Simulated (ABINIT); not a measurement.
Runs of ABINIT 10.8.3 (patched build) on Te2Pd (Merenskyite). The structure is trigonal, space group P-3m1 (No. 164). The conventional cell has a = 4.037 Å, b = 4.037 Å, c = 5.126 Å, α = 90.00°, β = 90.00°, γ = 120.00°. Te (site symmetry 3m) is surrounded by 3 Pd at 2.66 Å. Pd (site symmetry -3m) has 6 Te at 2.66 Å as nearest neighbours. 

```csv
level,gap on the mesh (eV),pressure (GPa),largest force (eV/Å)
revPBE,none,9.2,1.13
BLYP,none,14.2,1.41
WC,none,3.9,0.92
PBEsol,none,3.4,0.85
PW91,none,7.8,1.10
AM05,none,3.2,0.75
LDA,none,(a),0.71
RPBE,none,(b),1.16
```

Alike in all rows: task single point; potentials or basis JTH PAW PBE v2.0; no spin polarisation; cell as given; k mesh 8 × 8 × 5; cutoff (eV) 707; smearing fermi-dirac 0.05 eV.

Q: Fill in the values left out.

A: (a) 1.4; (b) 9.7.

Caveats: the PAW data sets were made with another functional, which shifts forces and pressure a little; the cell's inner coordinates are idealised or old, which leaves forces on the atoms.

A k mesh can miss the band edges, and the runs leave out spin-orbit coupling on Pd, Te.

A gap of «none» marks a metal or a gap under the smearing width.

Runs at the PBE level aren't shown here.

Time and hardware: 8 timed runs behind this (inputs of 3 atoms) took 94 s to 2 min of wall time each (median 1.7 min), on one thread of Intel Xeon 6975P-C (Granite Rapids). For example: RPBE single point, 94 s; PW91 single point, 2 min. The times give a sense of scale, and aren't a controlled comparison. The hosts were shared with other jobs, which can slow a run.
